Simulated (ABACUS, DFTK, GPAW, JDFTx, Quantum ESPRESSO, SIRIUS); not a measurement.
## MnI2: 6 runs at one level of theory

```
CELL_PARAMETERS angstrom
4.16000 0.00000 0.00000
-2.08000 3.60267 0.00000
0.00000 0.00000 6.82000
ATOMIC_POSITIONS crystal
I 0.66667 0.33333 0.75000
I 0.33333 0.66667 0.25000
Mn 0.00000 0.00000 0.00000
```

Alike in all runs: task single point; functional PBEsol; k mesh 7 × 7 × 4; occupations fermi-dirac, width 0.05 eV; collinear spin, ferromagnetic start; no spin-orbit coupling. Pressure is positive in compression and, in plane waves, holds the error of the finite cutoff.

| program and potentials | plane-wave cutoff (eV) | notes | pressure (GPa) | net moment per atom (μB) | largest force (eV/Å) |
| --- | --- | --- | --- | --- | --- |
| SIRIUS, PseudoDojo 0.4.1 PBEsol standard (scalar relativistic) | 1307 | - | -2.38 | 1.67 | 0.511 |
| ABACUS, PseudoDojo NC SR 0.4.1 PBEsol standard, plane waves | 1320 | - | -2.37 | 1.67 | 0.510 |
| Quantum ESPRESSO, GBRV 1.5 PBEsol | 612 | - | -2.51 | 1.67 | 0.528 |
| JDFTx, PseudoDojo-SR-PBEsol-0.4.1-standard with smoothed tails | 1306 | - | -2.38 | 1.67 | 0.511 |
| GPAW, PAW data sets generated for this functional | 600 | - | -2.37 | 1.67 | 0.514 |
| DFTK, PseudoDojo SR PBEsol 0.4.1 standard (PBEsol) | 1306 | - | -2.38 | 1.67 | 0.510 |

Force on atom 1 (I), eV/Å:

| program and potentials | x | y | z |
| --- | --- | --- | --- |
| SIRIUS, PseudoDojo 0.4.1 PBEsol standard (scalar relativistic) | 0.000 | 0.000 | 0.511 |
| ABACUS, PseudoDojo NC SR 0.4.1 PBEsol standard, plane waves | 0.000 | 0.000 | 0.510 |
| Quantum ESPRESSO, GBRV 1.5 PBEsol | 0.000 | 0.000 | 0.528 |
| JDFTx, PseudoDojo-SR-PBEsol-0.4.1-standard with smoothed tails | 0.000 | 0.000 | 0.511 |
| GPAW, PAW data sets generated for this functional | 0.000 | 0.000 | 0.514 |
| DFTK, PseudoDojo SR PBEsol 0.4.1 standard (PBEsol) | 0.000 | 0.000 | 0.510 |

The pressure spans -2.51 (Quantum ESPRESSO, GBRV 1.5 PBEsol) to -2.37 GPa (GPAW, PAW data sets generated for this functional). All agree on the net moment per atom. The state is the one that the start led to, which needn't be the lowest. The atoms of the given cell lie far from their minimum at this level.

Differences between rows come from potentials, basis sets and numerical settings, since the functional is the same but for its coding. Runs on potential files found faulty are left out.

Wall time with 3 atoms in the input: PBEsol single point in Quantum ESPRESSO, 61 s on 2 MPI ranks. The hosts were shared with other jobs. The version of Quantum ESPRESSO was 7.5.
